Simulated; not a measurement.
# ZrS (Fm-3m) in the unnamed code: further runs, part 2 of 2

The unnamed code. Earlier steps stand in the parts before.

## Step 4: Phonons, revPBE

run.py reads:

```python
import json

import ase.io
import numpy as np
from ase.calculators.calculator import CalculationFailed, Calculator
from ase.stress import full_3x3_to_voigt_6_stress
from ase.units import GPa
from ase.vibrations import Vibrations

import dft as az

class DftCalculator(Calculator):
    implemented_properties = ["energy", "free_energy", "forces", "stress", "magmom"]

    def calculate(self, atoms, properties, system_changes):
        super().calculate(atoms, properties, system_changes)
        structure = atoms.copy()
        structure.set_constraint()
        structure.set_momenta(None)
        structure.set_masses(None)
        outcome = (
            az.Crystal.from_ase(structure)
            .calculation()
            .basis(xc_grid=2)
            .kpoints(6, 6, 6)
            .functional("revpbe")
            .pseudopotentials(kind="nc", accuracy="standard")
            .scf(tolerance=2e-10)
            .occupations(method="fermi_dirac", width=0.025)
            .forces()
            .stress()
            .run(threads=2)
        )
        if not outcome.report["converged"]:
            raise CalculationFailed("SCF not converged")
        report = outcome.report
        self.results = {
            "free_energy": report["lagrangian_ev"],
            "energy": report["lagrangian_ev"],
            "forces": np.array(report["forces_ev_ang"]),
            "stress": -GPa * full_3x3_to_voigt_6_stress(report["stress_gpa"]),
            "magmom": report["magnetization_mub"],
        }

np.set_printoptions(precision=5, suppress=True, linewidth=110)
atoms = ase.io.read("ZrS.xyz")
atoms.calc = DftCalculator()
vib = Vibrations(atoms, delta=0.01)
vib.run()
vib.summary()
f = vib.get_frequencies()
json.dump({"q": [[0, 0, 0]], "cm": [(f.real - f.imag).tolist()]}, open("results.json", "w"))
```

ZrS.xyz reads:

```xyz
2
Lattice="0.0000000000 2.6250000000 2.6250000000 2.6250000000 0.0000000000 2.6250000000 2.6250000000 2.6250000000 0.0000000000" Properties=species:S:1:pos:R:3 pbc="T T T"
Zr     0.0000000000      0.0000000000      0.0000000000
S      2.6250000000      2.6250000000      2.6250000000
```

Potentials or basis: PseudoDojo standard.

The run is started by

```console
$ python run.py
```

The log of the run:

```text
DeckWarning: basis.ecutwfc = 897.975746 eV, auto-derived from the records' recommended cutoffs: set by Zr (normal level)
PlacementWarning: RAYON_NUM_THREADS=2 ignored (pool sized by the plan → 2); use plan(threads=…)
---------------------
  #    meV     cm^-1
---------------------
  0    0.0i      0.1i
  1    0.0i      0.1i
  2    0.0i      0.1i
  3   21.0     169.4
  4   21.0     169.4
  5   21.0     169.4
---------------------
Zero-point energy: 0.032 eV
```

engine_input.yaml:

```text
crystal:
  lattice:
    - [0.0, 2.625, 2.625]
    - [2.625, 0.0, 2.625]
    - [2.625, 2.625, 0.0]
  atoms:
    - { symbol: Zr, position: [0.0, 0.0, 0.0] }
    - { symbol: S, position: [0.5, 0.5, 0.5] }
basis:
  xc_grid: 2
kpoints:
  mp_grid:
    grid: [6, 6, 6]
hamiltonian:
  xc: revpbe
  pseudopotentials:
    kind: nc
    accuracy: standard
scf:
  convergence:
    dr2_threshold: 2.0e-10
  occupations:
    method: fermi_dirac
    width: 0.025
output:
  forces: true
  stress: true
```

Run time: 36 s. Hardware: 2 threads of Arm Neoverse V1, shared host; peak memory 0.49 GiB.

Results:

* Free energy: -1680.0379 eV
* Pressure: 0.4 GPa
* Highest phonon frequency at Γ, LO-TO splitting left out: 169 cm⁻¹

Phonon frequencies in cm⁻¹ (negative: imaginary):
```tsv
q point	frequencies
(0.000, 0.000, 0.000)	0 0 0 169 169 169
```

Caveat: the potentials were made for another functional, which shifts forces and pressure.

## Step 5: Phonons, LDA

Edit run.py of step 4 so:

```diff
@@ -26,6 +26,7 @@
             .kpoints(6, 6, 6)
-            .functional("revpbe")
-            .pseudopotentials(kind="nc", accuracy="standard")
+            .functional("lda")
+            .pseudopotentials(kind="paw", source="jth", xc_functional="pbe")
             .scf(tolerance=2e-10)
-            .occupations(method="fermi_dirac", width=0.025)
+            .mixing(algorithm="broyden", beta=0.1)
+            .occupations(method="fermi_dirac", width=0.05)
             .forces()
@@ -47,5 +48,6 @@
 np.set_printoptions(precision=5, suppress=True, linewidth=110)
-atoms = ase.io.read("ZrS.xyz")
+atoms = ase.io.read("ZrS.cif")
+atoms.info.pop("occupancy", None)
 atoms.calc = DftCalculator()
-vib = Vibrations(atoms, delta=0.01)
+vib = Vibrations(atoms, delta=0.02)
 vib.run()
```

ZrS.cif reads:

```cif
data_ZrS
_cell_length_a 3.71231060
_cell_length_b 3.71231060
_cell_length_c 3.71231060
_cell_angle_alpha 60.00000000
_cell_angle_beta 60.00000000
_cell_angle_gamma 60.00000000
_space_group_name_H-M_alt 'P1'
_space_group_name_Hall 'P 1'
_space_group_IT_number 1
loop_
_space_group_symop_operation_xyz
'x,y,z'
loop_
_atom_site_label
_atom_site_type_symbol
_atom_site_symmetry_multiplicity
_atom_site_Wyckoff_symbol
_atom_site_fract_x
_atom_site_fract_y
_atom_site_fract_z
_atom_site_occupancy
Zr1 Zr 1 a 0.0000000000 0.0000000000 0.0000000000 1
S1 S 1 a 0.5000000000 0.5000000000 0.5000000000 1
```

Potentials or basis: JTH PAW.

The run is started by

```console
$ python run.py
```

The log of the run:

```text
DeckWarning: basis.ecutwfc = 990 eV, auto-derived from the records' recommended cutoffs: set by Zr (normal level)
DeckWarning: pseudopotentials/Zr.paw: the checks of this Zr dataset prove no rule for summing its radial tables, as where they were carried onto another mesh than they were made on, and Gregory's rule is taken, under which a leading mesh point left out moves its sums only by what lay on the interval it spanned. That does not make them correct, and they differ from Quantum ESPRESSO's on this file; a re-export a fr [...]
DeckWarning: pseudopotentials/S.paw: the checks of this S dataset prove no rule for summing its radial tables, as where they were carried onto another mesh than they were made on, and Gregory's rule is taken, under which a leading mesh point left out moves its sums only by what lay on the interval it spanned. That does not make them correct, and they differ from Quantum ESPRESSO's on this file; a re-export a frac [...]
PlacementWarning: RAYON_NUM_THREADS=2 ignored (pool sized by the plan → 2); use plan(threads=…)
---------------------
  #    meV     cm^-1
---------------------
  0    0.0i      0.1i
  1    0.0i      0.1i
  2    0.0       0.1
  3   19.8     159.5
  4   20.0     161.7
  5   20.1     162.2
---------------------
Zero-point energy: 0.030 eV
```

engine_input.yaml:

```text
crystal:
  lattice:
    - [3.7123106, 0.0, 0.0]
    - [1.8561553000000004, 3.2149552863382516, 0.0]
    - [1.8561553000000004, 1.0716517621127506, 3.0310889122417546]
  atoms:
    - { symbol: Zr, position: [0.0, 0.0, 0.0] }
    - { symbol: S, position: [0.5000000000000001, 0.5, 0.5] }
basis:
  xc_grid: 2
kpoints:
  mp_grid:
    grid: [6, 6, 6]
hamiltonian:
  xc: lda
  pseudopotentials:
    kind: paw
    source: jth
    xc_functional: pbe
scf:
  convergence:
    dr2_threshold: 2.0e-10
  mixing:
    algorithm: broyden
    beta: 0.1
  occupations:
    method: fermi_dirac
    width: 0.05
output:
  forces: true
  stress: true
```

It took 1.7 min on 2 threads of Arm Neoverse V1, shared host; peak memory 0.52 GiB.

What came out:

| Item | Value |
| --- | --- |
| Free energy | -4946.2048 eV |
| Pressure | -8.8 GPa |
| Highest phonon frequency at Γ, LO-TO splitting left out | 162 cm⁻¹ |

Phonon frequencies in cm⁻¹ (negative: imaginary):
| q point | frequencies |
| --- | --- |
| (0.000, 0.000, 0.000) | 0 0 0 159 162 162 |

Caveat: the cell is more than 3 GPa from zero pressure, which shifts response properties.

## Step 6: Band structure, PBEsol, spin-orbit coupling, no magnetisation (atoms moved at random, drawn with an rms of 0.15 Å)

run.py reads:

```python
import json

import ase.io
import numpy as np

import dft as az

atoms = ase.io.read("ZrS.cif")
atoms.info.pop("occupancy", None)

calculation = (
    az.Crystal.from_ase(atoms)
    .calculation()
    .kpoints(7, 7, 7)
    .functional("pbesol")
    .pseudopotentials(kind="paw_fr")
    .spin("noncollinear", soc=True)
    .scf(extra_bands=6)
    .occupations(method="fermi_dirac", width=0.05)
    .band_structure(path=(((0.0, 0.0, 0.0), (0.5, 0.0, 0.5), (0.5, 0.25, 0.75), (0.375, 0.375, 0.75), (0.0, 0.0,
        0.0), (0.5, 0.5, 0.5), (0.625, 0.25, 0.625), (0.5, 0.25, 0.75), (0.5, 0.5, 0.5), (0.375, 0.375, 0.75)),
        ((0.625, 0.25, 0.625), (0.5, 0.0, 0.5))), intervals=14)
    .density()
    .potential()
    .output_files(volumetric_format="npy")
    .electron_localization_function()
    .forces()
    .stress()
    .band_table(publish=True)
)
outcome = calculation.run(threads=2, events_out="events.jsonl")

report = outcome.report
for line in open("events.jsonl"):
    event = json.loads(line)
    if event["event"] == "scf_iter":
        d = event["data"]
        print(f"SCF {d['iter']:3d}  HF = {d['harris_foulkes_ev']:.6f} eV  dr2 = {d['dr2_ev']:.2e} eV")
    elif event["event"] in ("relax_step", "md_step"):
        d = event["data"]
        print(f"{event['event']} {d['step']:3d}  E = {d['lagrangian_ev']:.6f} eV")
np.set_printoptions(precision=5, suppress=True, linewidth=110)
print("converged:", report["converged"], "after", report["n_iterations"], "iterations")
print(f"free energy {report['free_energy_ev']:.6f} eV, Fermi level {report['fermi_energy_ev']:.4f} eV")
for key in ("band_edges_ev", "magnetization_mub", "site_moments_mub", "site_moments_nc_mub", "forces_ev_ang",
                "stress_gpa", "kpoints_frac", "eigenvalues_ev"):
    if report.get(key) is not None:
        print(key, np.array(report[key]), sep="\n")
```

Changes to ZrS.cif since step 5:

```diff
@@ -22,4 +22,4 @@
 _atom_site_occupancy
-Zr1 Zr 1 a 0.0000000000 0.0000000000 0.0000000000 1
-S1 S 1 a 0.5000000000 0.5000000000 0.5000000000 1
+Zr1 Zr 1 a 0.0363140000 -0.0963360000 0.0533910000 1
+S1 S 1 a 0.4948160000 0.4584100000 0.4871280000 1
```

Potentials or basis: unnamed-code PAW.

The run is started by

```console
$ python run.py
```

The log of the run:

```text
DeckWarning: basis.ecutwfc = 420 eV, auto-derived from the records' recommended cutoffs: set by Zr (normal level)
PlacementWarning: RAYON_NUM_THREADS=2 ignored (pool sized by the plan → 2); use plan(threads=…)
SCF   1  HF = -5017.343166 eV  dr2 = 5.35e-01 eV
SCF   2  HF = -5017.249222 eV  dr2 = 2.28e-01 eV
SCF   3  HF = -5017.179507 eV  dr2 = 4.88e-03 eV
SCF   4  HF = -5017.178483 eV  dr2 = 4.13e-04 eV
SCF   5  HF = -5017.178407 eV  dr2 = 8.59e-06 eV
SCF   6  HF = -5017.178407 eV  dr2 = 3.02e-07 eV
SCF   7  HF = -5017.178407 eV  dr2 = 1.11e-08 eV
converged: True after 7 iterations
free energy -5017.178407 eV, Fermi level 14.3450 eV
magnetization_mub
0.0
site_moments_nc_mub
[[0. 0. 0.]
 [0. 0. 0.]]
forces_ev_ang
[[-1.37595  0.80823 -1.35198]
 [ 1.37593 -0.80822  1.35195]]
stress_gpa
[[ 2.0566  -5.51456  7.58432]
 [-5.51456 -4.39676 -4.39767]
 [ 7.58432 -4.39767 -1.68427]]
kpoints_frac
[[ 0.       0.       0.     ]
 [ 0.       0.       0.14286]
 [ 0.       0.       0.28571]
 [ 0.       0.       0.42857]
 [ 0.       0.14286  0.     ]
 [ 0.       0.14286  0.14286]
 [ 0.       0.14286  0.28571]
 [ 0.       0.14286  0.42857]
 [ 0.       0.14286 -0.42857]
 [ 0.       0.14286 -0.28571]
 [ 0.       0.14286 -0.14286]
 [ 0.       0.28571  0.     ]
 [ 0.       0.28571  0.14286]
 [ 0.       0.28571  0.28571]
 [ 0.       0.28571  0.42857]
 [ 0.       0.28571 -0.42857]
 [ 0.       0.28571 -0.28571]
 [ 0.       0.28571 -0.14286]
 [ 0.       0.42857  0.     ]
 [ 0.       0.42857  0.14286]
 [ 0.       0.42857  0.28571]
 [ 0.       0.42857  0.42857]
 [ 0.       0.42857 -0.42857]
 [ 0.       0.42857 -0.28571]
 [ 0.       0.42857 -0.14286]
 [ 0.14286  0.       0.     ]
 [ 0.14286  0.       0.14286]
 [ 0.14286  0.       0.28571]
 [ 0.14286  0.       0.42857]
 [ 0.14286  0.      -0.42857]
 [ 0.14286  0.      -0.28571]
 [ 0.14286  0.      -0.14286]
 [ 0.14286  0.14286  0.     ]
 [ 0.14286  0.14286  0.14286]
 [ 0.14286  0.14286  0.28571]
 [ 0.14286  0.14286  0.42857]
 [ 0.14286  0.14286 -0.42857]
 [ 0.14286  0.14286 -0.28571]
 [ 0.14286  0.14286 -0.14286]
 [ 0.14286  0.28571  0.     ]
 [ 0.14286  0.28571  0.14286]
 [ 0.14286  0.28571  0.28571]
 [ 0.14286  0.28571  0.42857]
 [ 0.14286  0.28571 -0.42857]
 [ 0.14286  0.28571 -0.28571]
 [ 0.14286  0.28571 -0.14286]
 [ 0.14286  0.42857  0.     ]
 [ 0.14286  0.42857  0.14286]
 [ 0.14286  0.42857  0.28571]
 [ 0.14286  0.42857  0.42857]
 [ 0.14286  0.42857 -0.42857]
 [ 0.14286  0.42857 -0.28571]
 [ 0.14286  0.42857 -0.14286]
 [ 0.14286 -0.42857  0.     ]
 [ 0.14286 -0.42857  0.14286]
 [ 0.14286 -0.42857  0.28571]
 [ 0.14286 -0.42857  0.42857]
 [ 0.14286 -0.42857 -0.42857]
[... 71 lines left out ...]
 [ 0.42857  0.      -0.14286]
 [ 0.42857  0.14286  0.     ]
 [ 0.42857  0.14286  0.14286]
 [ 0.42857  0.14286  0.28571]
 [ 0.42857  0.14286  0.42857]
 [ 0.42857  0.14286 -0.42857]
 [ 0.42857  0.14286 -0.28571]
 [ 0.42857  0.14286 -0.14286]
 [ 0.42857  0.28571  0.     ]
 [ 0.42857  0.28571  0.14286]
 [ 0.42857  0.28571  0.28571]
 [ 0.42857  0.28571  0.42857]
 [ 0.42857  0.28571 -0.42857]
 [ 0.42857  0.28571 -0.28571]
 [ 0.42857  0.28571 -0.14286]
 [ 0.42857  0.42857  0.     ]
 [ 0.42857  0.42857  0.14286]
 [ 0.42857  0.42857  0.28571]
 [ 0.42857  0.42857  0.42857]
 [ 0.42857  0.42857 -0.42857]
 [ 0.42857  0.42857 -0.28571]
 [ 0.42857  0.42857 -0.14286]
 [ 0.42857 -0.42857  0.     ]
 [ 0.42857 -0.42857  0.14286]
 [ 0.42857 -0.42857  0.28571]
 [ 0.42857 -0.42857  0.42857]
 [ 0.42857 -0.42857 -0.42857]
 [ 0.42857 -0.42857 -0.28571]
 [ 0.42857 -0.42857 -0.14286]
 [ 0.42857 -0.28571  0.     ]
 [ 0.42857 -0.28571  0.14286]
 [ 0.42857 -0.28571  0.28571]
 [ 0.42857 -0.28571  0.42857]
 [ 0.42857 -0.28571 -0.42857]
 [ 0.42857 -0.28571 -0.28571]
 [ 0.42857 -0.28571 -0.14286]
 [ 0.42857 -0.14286  0.     ]
 [ 0.42857 -0.14286  0.14286]
 [ 0.42857 -0.14286  0.28571]
 [ 0.42857 -0.14286  0.42857]
 [ 0.42857 -0.14286 -0.42857]
 [ 0.42857 -0.14286 -0.28571]
 [ 0.42857 -0.14286 -0.14286]]
eigenvalues_ev
[[-35.34124 -35.34124 -14.57706 ...  13.78655  13.94347  13.94347]
 [-35.33623 -35.33623 -14.60495 ...  13.791    15.3481   15.37475]
 [-35.32494 -35.32494 -14.66046 ...  14.52845  17.45989  17.48516]
 ...
 [-35.30685 -35.30685 -14.7371  ...  15.98685  16.75389  16.76724]
 [-35.30988 -35.30988 -14.72719 ...  16.18135  16.92481  16.98389]
 [-35.31231 -35.31231 -14.71742 ...  15.86841  17.35502  17.39119]]
```

Run time: 32 s. Hardware: 2 threads of Arm Neoverse V1, shared host; peak memory 0.73 GiB.

Results:

- Free energy: -5017.1784 eV
- Pressure: -1.3 GPa
- Largest force: 2.091 eV/Å
- Band gap on the k mesh: none (metal or under the smearing width)

Forces on the atoms (eV/Å):
```
Zr  -1.376  0.808 -1.352
S    1.376 -0.808  1.352
```

Levels at the corners of the path, in eV from the Fermi level:
| point | band 15 | band 16 | band 17 | band 18 | band 19 | band 20 | band 21 | band 22 |
| --- | --- | --- | --- | --- | --- | --- | --- | --- |
| Γ | -3.88 | -3.88 | -1.15 | -1.15 | -0.67 | -0.67 | -0.56 | -0.56 |
| X | -4.28 | -4.28 | -3.26 | -3.26 | 0.79 | 0.79 | 2.07 | 2.07 |
| W | -5.47 | -5.42 | -0.50 | -0.44 | 0.13 | 0.14 | 2.17 | 2.21 |
| K | -5.15 | -5.12 | -1.28 | -1.25 | 1.82 | 1.85 | 2.16 | 2.21 |
| Γ | -3.88 | -3.88 | -1.15 | -1.15 | -0.67 | -0.67 | -0.56 | -0.56 |
| L | -5.72 | -5.72 | 1.16 | 1.16 | 1.46 | 1.46 | 1.67 | 1.67 |
| U | -5.10 | -5.09 | -1.37 | -1.36 | 0.93 | 1.02 | 1.74 | 1.77 |
| W | -5.47 | -5.42 | -0.50 | -0.44 | 0.13 | 0.14 | 2.17 | 2.21 |
| L | -5.72 | -5.72 | 1.16 | 1.16 | 1.46 | 1.46 | 1.67 | 1.67 |
| K | -5.15 | -5.12 | -1.28 | -1.25 | 1.82 | 1.85 | 2.16 | 2.21 |
| U | -5.10 | -5.09 | -1.37 | -1.36 | 0.93 | 1.02 | 1.74 | 1.77 |
| X | -4.28 | -4.28 | -3.26 | -3.26 | 0.79 | 0.79 | 2.07 | 2.07 |

## Step 7: Band structure, PBEsol, spin-orbit coupling, no magnetisation (atoms moved at random, drawn with an rms of 0.15 Å)

input.yaml reads:

```yaml
crystal:
  lattice:
    - [3.7123106, 0.0, 0.0]
    - [1.8561553, 3.2149552863, 0.0]
    - [1.8561553, 1.0716517621, 3.0310889122]
  atoms:
    - { symbol: Zr, position: [0.036314, 0.903664, 0.053391] }
    - { symbol: S, position: [0.494816, 0.45841, 0.487128] }
hamiltonian:
  xc: pbesol
  pseudopotentials: { kind: paw_fr }
magnetization:
  noncollinear: true
  spin_orbit: true
kpoints:
  mp_grid: { grid: [7, 7, 7] }
  band_path:
    path:
      - [[0.0, 0.0, 0.0], [0.5, 0.0, 0.5], [0.5, 0.25, 0.75], [0.375, 0.375, 0.75], [0.0, 0.0, 0.0], [0.5, 0.5, 0.5], [0.625, 0.25, 0.625], [0.5, 0.25, 0.75], [0.5, 0.5, 0.5], [0.375, 0.375, 0.75]]
      - [[0.625, 0.25, 0.625], [0.5, 0.0, 0.5]]
    npoints: 14
scf:
  occupations: { method: fermi_dirac, width: 0.05 }
  n_extra_bands: 6
output:
  forces: true
  stress: true
  eigenvalues: true
  fatbands: false
  write_density: true
  write_potential: true
  elf: true
  volumetric_format: npy
```

The run is started by

```console
$ dft run input.yaml --threads 2 --pin off --max-ram 5120MiB --backend cpu --events-out ev --progress --plain --runs-dir out
```

It took 32 s on 2 threads of Arm Neoverse V1, shared host; peak memory 0.61 GiB.

It converged, with:

```yaml
Free_energy: -5017.1784 eV
Pressure: -1.3 GPa
Largest_force: 2.091 eV/Å
Band_gap_on_the_k_mesh: none (metal or under the smearing width)
```

Forces on the atoms (eV/Å):
```
Zr  -1.376  0.808 -1.352
S    1.376 -0.808  1.352
```

Stress tensor (GPa, compression positive):
```
 2.06 -5.51  7.58
-5.51 -4.40 -4.40
 7.58 -4.40 -1.68
```

Levels at the corners of the path, in eV from the Fermi level:
| point | band 16 | band 17 | band 18 | band 19 | band 20 | band 21 |
| --- | --- | --- | --- | --- | --- | --- |
| Γ | -3.88 | -1.15 | -1.15 | -0.67 | -0.67 | -0.56 |
| X | -4.28 | -3.26 | -3.26 | 0.79 | 0.79 | 2.07 |
| W | -5.42 | -0.50 | -0.44 | 0.13 | 0.14 | 2.17 |
| K | -5.12 | -1.28 | -1.25 | 1.82 | 1.85 | 2.16 |
| Γ | -3.88 | -1.15 | -1.15 | -0.67 | -0.67 | -0.56 |
| L | -5.72 | 1.16 | 1.16 | 1.46 | 1.46 | 1.67 |
| U | -5.09 | -1.37 | -1.36 | 0.93 | 1.02 | 1.74 |
| W | -5.42 | -0.50 | -0.44 | 0.13 | 0.14 | 2.17 |
| L | -5.72 | 1.16 | 1.16 | 1.46 | 1.46 | 1.67 |
| K | -5.12 | -1.28 | -1.25 | 1.82 | 1.85 | 2.16 |
| U | -5.09 | -1.37 | -1.36 | 0.93 | 1.02 | 1.74 |
| X | -4.28 | -3.26 | -3.26 | 0.79 | 0.79 | 2.07 |

Caveat: the PAW data sets come from PBE, with cores solved anew for the run's functional, which leaves a small shift of forces and pressure.

## Step 8: Overview

```tsv
task	level	potentials or basis	spin	cell	k mesh	cutoff (eV)	smearing	driver	delta	points for each segment of the path	other keys	gap on the mesh (eV)	pressure (GPa)	largest force (eV/Å)
Wannier functions	BLYP+D4	unnamed-code NC or PseudoDojo by element	off	as given	9 × 9 × 9	898	cold 0.05 eV	chain	-	-	-	none	-	-
phonons	revPBE	PseudoDojo standard	off	as given	6 × 6 × 6	898	fermi-dirac 0.025 eV	calculator	0.01	-	-	-	0.4	-
phonons	LDA	JTH PAW	off	as given	6 × 6 × 6	990	fermi-dirac 0.05 eV	calculator	0.02	-	scf.mixing.algorithm = broyden; scf.mixing.beta = 0.1	-	-8.8	-
band structure	PBEsol	unnamed-code PAW	SOC, no magnetisation	atoms moved at random, drawn with an rms of 0.15 Å	7 × 7 × 7	420	fermi-dirac 0.05 eV	chain	-	14	-	none	-1.3	2.09
band structure	PBEsol	unnamed-code PAW	SOC, no magnetisation	atoms moved at random, drawn with an rms of 0.15 Å	7 × 7 × 7	420	fermi-dirac 0.05 eV	-	-	14	-	none	-1.3	2.09
```

Caveats: the potentials were made for another functional, which shifts forces and pressure (some runs); pairwise dispersion overbinds metals, which lowers pressure and volume (some runs); the cell is more than 3 GPa from zero pressure, which shifts response properties (some runs); the PAW data sets come from PBE, with cores solved anew for the run's functional, which leaves a small shift of forces and pressure (some runs).

Absolute energies hang on the potentials; compare differences alone.
